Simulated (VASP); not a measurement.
TaS2, 3 atoms in the cell. It takes space group Fmm2 (No. 42, orthorhombic). The conventional cell has a = 3.344 Å, b = 22.862 Å, c = 5.791 Å, α = 90.00°, β = 90.00°, γ = 90.00°. Ta (site symmetry mm2) is surrounded by 6 S at 2.48 Å. S (site symmetry m) is surrounded by 3 Ta at 2.48 Å. Measurements of this composition are mostly on another form, of space group No. 194.

| Quantity | Value |
| --- | --- |
| Program | VASP 6.6.1 |
| Task | single point |
| Functional | PBEsol |
| Potentials or basis | VASP PAW PBE potentials, release 64 (Ta_pv, S) |
| Cutoff | 520 eV |
| k mesh | 6 × 6 × 6 |
| Occupations | gaussian, width 0.1 eV |
| Spin | collinear spin, typed start |
| Starting moments | [1.0, 0.0, 0.0] μB |
| Dipole correction | no |
| Further INCAR settings | ALGO = Normal; EDIFF = 1e-06; NBANDS = 22 |

Potentials or basis: VASP PAW PBE potentials, release 64 (Ta_pv, S).

Launch:

```bash
$ cat potpaw_PBE.64/Ta_pv/POTCAR potpaw_PBE.64/S/POTCAR > POTCAR
$ mpirun -np 1 vasp_std > vasp.out
```

Hardware: 1 thread of AMD EPYC 9R45 96-Core Processor (Zen 5), with other jobs on the host.

**Question.** Estimate the wall time of this run.

**Answer.** Wall time 11 min on 1 thread of AMD EPYC 9R45 96-Core Processor (Zen 5), with other jobs on the host, peak memory 0.7 GiB. Counts: scf iterations 20, k points 46.
